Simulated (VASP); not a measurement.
# CaS (Fm-3m) in VASP: further runs

CaS is run at these levels: RPBE; tasks: single point, relaxation of cell and atoms.

Program: VASP 6.6.1. These are calculated values, not measurements. Logs are shortened: lines on timing, memory, paths and dates and some standing lists are left out, and cuts for length are marked.

## Step 1: The cell of the first run

The structure is cubic, space group Fm-3m (No. 225). Conventional cell: a = 5.787 Å, b = 5.787 Å, c = 5.787 Å, α = 90.00°, β = 90.00°, γ = 90.00°. Within 3.8 Å of Ca (site symmetry m-3m) lie 6 S at 2.89 Å. S (site symmetry m-3m) has 6 Ca at 2.89 Å within 3.8 Å.

## Step 2: Single point, RPBE

File INCAR:

```
PREC     = Accurate       # precision mode
ENCUT    = 500            # plane-wave cutoff, eV
EDIFF    = 1E-6           # SCF threshold, eV
ISMEAR   = 0              # smearing method
SIGMA    = 0.01           # smearing width, eV
LREAL    = F              # projectors in reciprocal space
LASPH    = T              # aspherical terms in the spheres
NELM     = 120            # most SCF steps
ALGO     = Normal         # electronic algorithm
ISIF     = 2              # what is computed and relaxed
LWAVE    = F              # write WAVECAR
LCHARG   = T              # write CHGCAR
GGA      = RP             # functional
LELF     = T              # ELF
LVHAR    = T            
NBANDS   = 15             # bands
GGA_COMPAT= F
```

File KPOINTS:

```
Automatic mesh
0
Gamma
  8 8 8
```

File POSCAR:

```
CaS
1.0
    0.0000000000      2.8935591281      2.8935591281
    2.8935591281      0.0000000000      2.8935591281
    2.8935591281      2.8935591281      0.0000000000
Ca S
1 1
Direct
    0.0000000000      0.0000000000      0.0000000000
    0.5000000000      0.5000000000      0.5000000000
```

Potentials or basis: VASP PAW PBE potentials, release 64 (Ca_sv, S).

Run with:

```console
cat potpaw_PBE.64/Ca_sv/POTCAR potpaw_PBE.64/S/POTCAR > POTCAR
mpirun -np 1 vasp_std > vasp.out
```

OUTCAR:

```text
PREC = Accurate
   ENCUT = 500
   EDIFF = 1E-6
   ISMEAR = 0
   LREAL = F
   LASPH = T
   NELM = 120
   ISIF = 2
   GGA = RP

 ion  position               nearest neighbor table
   1  0.000  0.000  0.000-   2 2.89   2 2.89   2 2.89   2 2.89   2 2.89   2 2.89
   2  0.500  0.500  0.500-   1 2.89   1 2.89   1 2.89   1 2.89   1 2.89   1 2.89

  LATTYP: Found a face centered cubic cell.
 ALAT       =     5.7871182562

  Lattice vectors:

 A1 = (   0.0000000000,   2.8935591281,   2.8935591281)
 A2 = (   2.8935591281,   0.0000000000,   2.8935591281)
 A3 = (   2.8935591281,   2.8935591281,   0.0000000000)

Analysis of symmetry for initial positions (statically):
=====================================================================
 Subroutine PRICEL returns:
 Original cell was already a primitive cell.

 Routine SETGRP: Setting up the symmetry group for a
 face centered cubic supercell.

 Subroutine GETGRP returns: Found 48 space group operations
 (whereof 48 operations were pure point group operations)
 out of a pool of 48 trial point group operations.

The static configuration has the point symmetry O_h .

Analysis of symmetry for dynamics (positions and initial velocities):
=====================================================================
 Subroutine PRICEL returns:
 Original cell was already a primitive cell.

 Routine SETGRP: Setting up the symmetry group for a
 face centered cubic supercell.

 Subroutine GETGRP returns: Found 48 space group operations
 (whereof 48 operations were pure point group operations)
 out of a pool of 48 trial point group operations.

The dynamic configuration has the point symmetry O_h .

 Subroutine INISYM returns: Found 48 space group operations
 (whereof 48 operations are pure point group operations),
 and found     1 'primitive' translations

----------------------------------------------------------------------------------------

                                     Primitive cell

  volume of cell :      48.4537

  direct lattice vectors                    reciprocal lattice vectors
     0.000000000  2.893559128  2.893559128    -0.172797575  0.172797575  0.172797575
     2.893559128  0.000000000  2.893559128     0.172797575 -0.172797575  0.172797575
     2.893559128  2.893559128  0.000000000     0.172797575  0.172797575 -0.172797575

  length of vectors
     4.092110562  4.092110562  4.092110562     0.299294179  0.299294179  0.299294179

  position of ions in fractional coordinates (direct lattice)
     0.000000000  0.000000000  0.000000000
     0.500000000  0.500000000  0.500000000

  ion indices of the primitive-cell ions
   primitive index   ion index
                 1           1
                 2           2

----------------------------------------------------------------------------------------

 KPOINTS: Automatic mesh

Automatic generation of k-mesh.
 Grid dimensions read from file:
 generate k-points for:    8    8    8

 Generating k-lattice:

  Cartesian coordinates                     Fractional coordinates (reciprocal lattice)
    -0.021599697  0.021599697  0.021599697     0.125000000  0.000000000  0.000000000
     0.021599697 -0.021599697  0.021599697     0.000000000  0.125000000  0.000000000
     0.021599697  0.021599697 -0.021599697     0.000000000  0.000000000  0.125000000

  Length of vectors
     0.037411772  0.037411772  0.037411772

  Shift w.r.t. Gamma in fractional coordinates (k-lattice)
     0.000000000  0.000000000  0.000000000

 Subroutine IBZKPT returns following result:
 ===========================================

 Found     29 irreducible k-points:

 Following reciprocal coordinates:
            Coordinates               Weight
  0.000000  0.000000  0.000000      1.000000
  0.125000  0.000000  0.000000      8.000000
  0.250000  0.000000  0.000000      8.000000
  0.375000  0.000000  0.000000      8.000000
  0.500000  0.000000  0.000000      4.000000
  0.125000  0.125000  0.000000      6.000000
[... 16 lines left out ...]
  0.500000  0.250000  0.125000     48.000000
 -0.375000  0.250000  0.125000     24.000000
 [... further k-points ...]
   k-points           NKPTS =     29   k-points in BZ     NKDIM =     29   number of bands    NBANDS=     15
   number of dos      NEDOS =    301   number of ions     NIONS =      2
   total plane-waves  NPLWV =  27000
   dimension x,y,z NGX =    30 NGY =   30 NGZ =   30
   dimension x,y,z NGXF=    60 NGYF=   60 NGZF=   60
   ions per type =               1   1
   NGX,Y,Z   is equivalent  to a cutoff of  12.19, 12.19, 12.19 a.u.
   NGXF,Y,Z  is equivalent  to a cutoff of  24.38, 24.38, 24.38 a.u.
 SYSTEM =  unknown system
   PREC   = accura    normal or accurate (medium, high low for compatibility)
   ISTART =      0    job   : 0-new  1-cont  2-samecut
   ICHARG =      2    charge: 1-file 2-atom 10-const
   ISPIN  =      1    spin polarized calculation?
   LNONCOLLINEAR =      F non collinear calculations
   LSORBIT =      F    spin-orbit coupling
   LASPH  =      T    aspherical Exc in radial PAW
   ENCUT  =  500.0 eV  36.75 Ry    6.06 a.u.   7.46  7.46  7.46*2*pi/ulx,y,z
   NELM   =    120;   NELMIN=  2; NELMDL= -5     # of ELM steps
   EDIFF  = 0.1E-05   stopping-criterion for ELM
   LREAL  =      F    real-space projection
   EDIFFG = 0.1E-04   stopping-criterion for IOM
   NSW    =      0    number of steps for IOM
   IBRION =     -1    ionic relax: 0-MD 1-quasi-New 2-CG
   NFREE  =      0    steps in history (QN), initial steepest desc. (CG)
   ISIF   =      2    stress and relaxation
   ISYM   =      2    0-nonsym 1-usesym 2-fastsym
   POTIM  = 0.5000    time-step for ionic-motion
   TEBEG  =    0.0;   TEEND  =   0.0 temperature during run
   PSTRESS=    0.0 pullay stress
   NELECT =      16.0000    total number of electrons
   NUPDOWN=      -1.0000    fix difference up-down
   EMIN   =  10.00;   EMAX   =-10.00  energy-range for DOS
   EFERMI =   0.00;   METHOD = LEGACY
   ISMEAR =     0;   SIGMA  =   0.01  broadening in eV -4-tet -1-fermi 0-gaus
   EFERMI_NEDOS =   21; number of points for ismear=-14 and -15
   IALGO  =     38    algorithm
   IMIX   =      4    mixing-type and parameters
     AMIX     =   0.40;   BMIX     =  1.00
     AMIX_MAG =   1.60;   BMIX_MAG =  1.00
  volume/ion in A,a.u.               =      24.23       163.49
  Fermi-wavevector in a.u.,A,eV,Ry     =   1.131547  2.138313 17.420870  1.280398
  Thomas-Fermi vector in A             =   2.268246
   LORBIT       =      0    0 simple, 1 ext, 2 COOP (PROOUT), +10 PAW based schemes
   GGA     = RP    functional components
   LHFCALC =     F    Hartree Fock is set to
   AEXX    =    0.0000 exact exchange contribution
   IVDW    =     0    specifies the selected vdW correction
   LEPSILON=     F    determine dielectric tensor
   LRPA    =     F    only Hartree local field effects (RPA)
 non-spin polarized calculation
 Gauss-broadening in eV      SIGMA  =   0.01
  energy-cutoff  :      500.00
  volume of cell :       48.45
 maximum number of plane-waves:      1249
 NGX is ok and might be reduce to    30
   NGX = 15   NGY = 15   NGZ = 15

 number of electron      15.9999999 magnetization

 Free energy of the ion-electron system (eV)
  ---------------------------------------------------
  ext. energy  EPLUGINS =         0.00000000
  ---------------------------------------------------
  free energy    TOTEN  =        -9.79260283 eV

  energy without entropy =       -9.79260283  energy(sigma->0) =       -9.79260283

 E-fermi :   2.6377     XC(G=0):  -8.9009

 val. band max:        2.5023893117   @ k =   0.0000   0.0000   0.0000
 cond. band min:       5.0824354684   @ k =   0.5000   0.5000   0.0000
 fundamental gap:      2.5800461567
 Fermi energy:         2.6377378115

 k-point     1 :       0.0000    0.0000    0.0000
  band No.  band energies     occupation
      1     -36.9868      2.00000
      2     -17.8989      2.00000
      3     -17.8989      2.00000
      4     -17.8989      2.00000
      5      -8.6517      2.00000
      6       2.5024      2.00000
      7       2.5024      2.00000
      8       2.5024      2.00000
      9       6.5509      0.00000
     10       6.7671      0.00000
     11       6.7671      0.00000
     12       6.7671      0.00000
     13       7.2774      0.00000
     14       7.2774      0.00000
     15      13.4221      0.00000

 k-point     2 :       0.1250    0.0000    0.0000
  band No.  band energies     occupation
      1     -36.9856      2.00000
      2     -17.9183      2.00000
      3     -17.9004      2.00000
      4     -17.9004      2.00000
      5      -8.5578      2.00000
      6       1.8921      2.00000
      7       2.3030      2.00000
      8       2.3030      2.00000
      9       6.7279      0.00000
     10       6.9781      0.00000
     11       6.9781      0.00000
     12       7.3158      0.00000
     13       7.6490      0.00000
     14       7.6490      0.00000
     15      13.4058      0.00000

 k-point     3 :       0.2500    0.0000    0.0000
  band No.  band energies     occupation
      1     -36.9826      2.00000
      2     -17.9643      2.00000
      3     -17.9042      2.00000
      4     -17.9042      2.00000
      5      -8.3200      2.00000
      6       0.8083      2.00000
      7       1.9033      2.00000
      8       1.9033      2.00000
      9       6.8593      0.00000
     10       7.5144      0.00000
     11       7.5144      0.00000
     12       8.5813      0.00000
     13       8.5813      0.00000
     14       8.5978      0.00000
     15      12.6601      0.00000
[... 343 lines left out ...]
 k-point    23 :       0.5000    0.2500    0.1250
  band No.  band energies     occupation
      1     -36.9780      2.00000
      2     -17.9945      2.00000
      3     -17.9354      2.00000
      4     -17.9160      2.00000
      5      -8.0400      2.00000
      6       0.1803      2.00000
      7       1.3016      2.00000
      8       1.5181      2.00000
      9       6.8941      0.00000
     10       8.2842      0.00000
     11       8.5826      0.00000
     12       8.6917      0.00000
     13       9.3050      0.00000
     14      10.6656      0.00000
     15      11.1455      0.00000

 k-point    24 :      -0.3750    0.2500    0.1250
  band No.  band energies     occupation
      1     -36.9770      2.00000
      2     -18.0043      2.00000
      3     -17.9379      2.00000
      4     -17.9196      2.00000
      5      -7.9706      2.00000
      6       0.0587      2.00000
      7       1.1236      2.00000
      8       1.4356      2.00000
      9       7.5137      0.00000
     10       7.8149      0.00000
     11       8.8471      0.00000
     12       9.1080      0.00000
     13       9.3904      0.00000
     14      10.3639      0.00000
     15      11.5332      0.00000

 [... further k-points ...]

------------------------ aborting loop because EDIFF is reached ----------------------------------------

  FORCE on cell =-STRESS in cart. coord.  units (eV):
  Direction    XX          YY          ZZ          XY          YZ          ZX
  --------------------------------------------------------------------------------------
  -------------------------------------------------------------------------------------
  Total        0.0314728      0.0314728      0.0314728      0.0000000      0.0000000      0.0000000
  in kB        1.0406855      1.0406855      1.0406855      0.0000000      0.0000000      0.0000000
  external PRESSURE =       1.0406855 kB  Pullay stress =       0.0000000 kB

 VOLUME and BASIS-vectors are now :
 -----------------------------------------------------------------------------
  energy-cutoff  :      500.00
  volume of cell :       48.45
      direct lattice vectors                 reciprocal lattice vectors
     0.000000000  2.893559128  2.893559128    -0.172797575  0.172797575  0.172797575
     2.893559128  0.000000000  2.893559128     0.172797575 -0.172797575  0.172797575
     2.893559128  2.893559128  0.000000000     0.172797575  0.172797575 -0.172797575

 POSITION                                       TOTAL-FORCE (eV/Angst)
 -----------------------------------------------------------------------------------
      0.00000      0.00000      0.00000        -0.000000     -0.000000     -0.000000
      2.89356      2.89356      2.89356         0.000000      0.000000      0.000000
 -----------------------------------------------------------------------------------
    total drift:                               -0.000000      0.000000      0.000000

  FREE ENERGIE OF THE ION-ELECTRON SYSTEM (eV)
  ---------------------------------------------------
  free  energy   TOTEN  =        -9.7926028335 eV

  energy  without entropy=       -9.7926028335  energy(sigma->0) =       -9.79260283
```

Run time: 15 s. Hardware: 1 thread of Intel Xeon Platinum 8375C at 2.90GHz (Ice Lake), shared host; peak memory 0.17 GiB.

What came out:

```
Free energy            : -9.7926 eV
Pressure               : 0.1 GPa
Band gap on the k mesh : 2.58 eV (least direct gap 3.34 eV)
```

Caveat: the PAW data sets were made with another functional, which shifts forces and pressure a little. A k mesh can miss the band edges.

## Step 3: Relaxation of cell and atoms, RPBE

File INCAR:

```
SYSTEM = CaS
PREC = Accurate ; ENCUT = 500
EDIFF = 1E-7 ; ISMEAR = 0
SIGMA = 0.01 ; LREAL = .FALSE.
LASPH = .TRUE. ; NELM = 120
ALGO = Normal ; ISIF = 3
LWAVE = .FALSE. ; LCHARG = .FALSE.
GGA = RP ; IBRION = 2
NSW = 80 ; EDIFFG = -0.001
GGA_COMPAT = .FALSE. ; NELMIN = 4
```

File KPOINTS:

```
Automatic mesh
0
G
  8 8 8
  0 0 0
```

POSCAR is that of step 2.

Potentials or basis: VASP PAW PBE potentials, release 64 (Ca_sv, S).

Run with:

```console
cat potpaw_PBE.64/Ca_sv/POTCAR potpaw_PBE.64/S/POTCAR > POTCAR
mpirun -np 1 vasp_std > vasp.out
```

Wall time 26 s (1 thread of Intel Xeon Platinum 8375C at 2.90GHz (Ice Lake), shared host); peak memory 0.18 GiB.

It converged, with:

```yaml
Free_energy: -9.7926 eV
Relaxed_volume: 24.28 Å³/atom
Relaxed_cell: a = 4.095 Å, b = 4.095 Å, c = 4.095 Å, α = 60.00°, β = 60.00°, γ = 60.00°
Space_group_after_relaxing_to_0.1_Å: Fm-3m (No. 225)
Energy_gained_by_relaxing: 0.0 meV/atom
Ionic_steps: 3
Pressure_after_relaxing: 0.0 GPa
Band_gap_on_the_k_mesh: 2.58 eV (least direct gap 3.34 eV)
```

Final structure:
```yaml
crystal:
  lattice:
    - [0.00000, 2.89548, 2.89548]
    - [2.89548, 0.00000, 2.89548]
    - [2.89548, 2.89548, 0.00000]
  atoms:
    - { symbol: Ca, position: [0.00000, 0.00000, 0.00000] }
    - { symbol: S, position: [0.50000, 0.50000, 0.50000] }
```

Levels at points of the mesh, in eV from the valence-band top:
| k point | band 5 | band 6 | band 7 | band 8 | band 9 | band 10 | band 11 | band 12 |
| --- | --- | --- | --- | --- | --- | --- | --- | --- |
| (0.00, 0.00, 0.00) | -11.15 | 0.00 | 0.00 | 0.00 | 4.04 | 4.26 | 4.26 | 4.26 |
| (0.50, 0.00, 0.00) | -10.45 | -2.87 | -1.04 | -1.04 | 5.25 | 5.98 | 6.12 | 6.12 |
| (0.50, 0.50, 0.00) | -10.59 | -2.14 | -0.76 | -0.76 | 2.58 | 5.55 | 5.93 | 6.59 |

Caveat: the PAW data sets were made with another functional, which shifts forces and pressure a little.
